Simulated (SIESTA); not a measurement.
**BaFeO3 under changes of volume**

One of the cells (12.993 Å³/atom); the others are scaled copies at fixed shape and fractional positions:

```xyz
5
Lattice="4.0200 0.0000 0.0000 0.0000 4.0200 0.0000 0.0000 0.0000 4.0200" Properties=species:S:1:pos:R:3 pbc="T T T"
Ba    0.0000    0.0000    0.0000
Fe    2.0100    2.0100    2.0100
O     2.0100    0.0000    2.0100
O     0.0000    2.0100    2.0100
O     2.0100    2.0100    0.0000
```

- Program: SIESTA 5.4.2
- Functional: PBE
- Potentials or basis: PseudoDojo 0.4 standard (PBE files)
- Basis: TZDP (energy shift 0.01 Ry; d shell added on Ba)
- Grid cutoff: 800 Ry
- Energy shift: 0.01 Ry
- k mesh: 5 × 5 × 5
- Occupations: fermi-dirac, width 0.05 eV
- Spin: collinear spin, ferromagnetic start
- Starting moments: [0.0, 3.0, 0.0, 0.0, 0.0] μB

| volume (Å³/atom) | energy over the lowest point (meV/atom) | pressure (GPa) | moment (μB per cell) |
| --- | --- | --- | --- |
| 12.213 | ? | ? | ? |
| 12.473 | 0.00 | -1.1 | 3.76 |
| 12.733 | 4.26 | -4.1 | 3.76 |
| 12.993 | 13.18 | -6.7 | 3.77 |
| 13.253 | 26.22 | -9.0 | 3.78 |
| 13.513 | 42.84 | -10.9 | 3.82 |

What does the run at 12.213 Å³/atom give?

Energy over the lowest point 0.84 meV/atom; pressure 2.2 GPa; moment 3.76 μB per cell.

Worked out: A Birch-Murnaghan fit of order 3 (a polynomial in V^(-2/3)) to the other rows has its minimum at 12.39 Å³/atom, just outside them, with B0 = V·E''(V) = 163 GPa and B' = 5.2. It gives 1.07 meV/atom at 12.213 Å³/atom, against the run's 0.84, and -dE/dV = 2.4 GPa, against 2.2. A parabola through the other rows of the moment, of slope -0.078 μB per Å³/atom there, extrapolates to 3.78 μB, against the run's 3.76.

Energies are extrapolated to zero smearing.

Caveats: this set's barium file shifts pressures by up to 1 GPa against other sets; semicore shells carry a single zeta, which can move pressures by several GPa and volumes by a few percent; the basis of atomic orbitals isn't converged, which shifts pressures, moduli and gaps; a cell with one magnetic atom can't hold antiferromagnetic order, which such compounds often take.

Cost: 6 timed runs behind this (PBE single point; inputs of 5 atoms) took 3.5 to 3.9 min of wall time each (median 3.7 min), on one thread of Arm Neoverse V2. Launch command of the longest: `siesta BaFeO3.fdf > BaFeO3.out 2>&1`. The hosts were shared, so the times are rough.
